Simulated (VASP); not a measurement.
Runs of VASP 6.6.1 on TlCu2S2 (Thalcusite). Symmetry: I4/mmm, No. 139, tetragonal system. The conventional cell has a = 3.777 Å, b = 3.777 Å, c = 13.379 Å, α = 90.00°, β = 90.00°, γ = 90.00°. Tl (site symmetry 4/mmm) is surrounded by 8 S at 3.26 Å. Around Cu (site symmetry -4m2) lie 4 S at 2.39 Å and 4 Cu at 2.67 Å. S (site symmetry 4mm) is surrounded by 4 Cu at 2.39 Å. 

| level | potentials or basis | pressure (GPa) | largest force (eV/Å) |
| --- | --- | --- | --- |
| PBEsol | VASP PAW PBE potentials, release 64 (Tl_d, Cu, S) | (b) | (a) |
| AM05 | VASP PAW PBE potentials, release 64 (Tl_d, Cu, S) | -4.1 | 1.00 |
| LDA | VASP PAW LDA potentials, release 64 (Tl_d, Cu, S) | (c) | 1.12 |
| r2SCAN | VASP PAW PBE potentials, release 64 (Tl_d, Cu, S) | -2.2 | 0.97 |
| BLYP | VASP PAW PBE potentials, release 64 (Tl_d, Cu, S) | 4.9 | 0.49 |
| PBE | VASP PAW PBE potentials, release 64 (Tl_d, Cu, S) | -0.4 | (d) |
| RPBE | VASP PAW PBE potentials, release 64 (Tl_d, Cu, S) | 2.4 | 0.62 |
| revPBE | VASP PAW PBE potentials, release 64 (Tl_d, Cu, S) | 1.7 | 0.65 |

Alike in all rows: task band structure; no spin polarisation; cell as given; k mesh 7 × 7 × 7; cutoff (eV) 520; smearing fermi-dirac 0.05 eV.

Fill in the values left out.

(a) 0.93; (b) -4.8; (c) -7.3; (d) 0.73.

Caveats: the run has no spin polarisation; the PAW data sets were made with another functional, which shifts forces and pressure a little (some runs); forces of over 1 eV/Å show positions far from the minimum, so gaps and moduli don't describe the material at rest (some runs).

Cost: 8 timed runs behind this (inputs of 5 atoms) took 12 to 45 min of wall time each (median 14 min), on one MPI rank of Intel Xeon 6975P-C (Granite Rapids). Of these: LDA band structure, 12 min; PBEsol band structure, 12 min; RPBE band structure, 13 min; BLYP band structure, 14 min; AM05 band structure, 14 min; r2SCAN band structure, 45 min. Launch command: `mpirun -np 1 vasp_std > vasp.out`. This isn't a like-for-like benchmark. The hosts were shared, so the times are rough.
